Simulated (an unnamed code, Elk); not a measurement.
Deep levels in SrCd

```
Sr Cd
1.0
     4.03563    0.00000    0.00000
     0.00000    4.03563    0.00000
     0.00000    0.00000    4.03563
Sr Cd
1 1
Direct
  0.50000 0.50000 0.50000
  0.00000 0.00000 0.00000
```

Atoms are numbered in the order listed.

The cell is the one relaxed in the Materials Project (mp-30496), not relaxed further here; entries there can be hypothetical.

All numbers below come from DFT, PBE, all-electron APW+lo, Dirac cores, scalar-relativistic bands (Elk 11.2.3 with local patches).

The runs use a Γ-centred 8×8×8 k mesh, Fermi–Dirac smearing of 0.0816 eV, R·Kmax = 8 on the mean sphere radius, lmax = 10, no spin polarisation; local orbitals for empty d or f shells were added to the species files; the unnamed code's LAPW agrees with Elk's plain run of this crystal in finding no gap (where the two part, Elk's levels and gaps are left out).

Levels are Kohn–Sham eigenvalues in eV below the Fermi level. Cores are solved by the Dirac equation on point nuclei, without Breit or QED terms; the bands are scalar-relativistic. These are initial-state values: measured binding energies are usually larger (except deep s levels of the heaviest atoms), while splittings and shifts carry over better.

Sr1 (sphere radius 2.60 bohr, 35.96 e inside): 1s 15926.0, 2s 2151.7, 2p1/2 1957.65, 2p3/2 1889.24, 3s 328.47, 3p1/2 258.01, 3p3/2 247.52, 3d3/2 123.89, 3d5/2 122.06

**Question.** List the core levels of Cd2.

**Answer.** 1s 26507.0, 2s 3931.7, 2p1/2 3660.0, 2p3/2 3467.5, 3s 730.35, 3p1/2 621.46, 3p3/2 587.08, 3d3/2 394.44, 3d5/2 387.45, 4s 102.69.

**Question.** What are the spin–orbit splittings of the core shells of Cd2?

**Answer.** 2p 192.5 eV, 3p 34.4 eV, 3d 7.0 eV.

Wall time of the runs with 2 atoms in the input: unnamed code, 7.3 s on one thread (processor not recorded). The unnamed code was a development build.
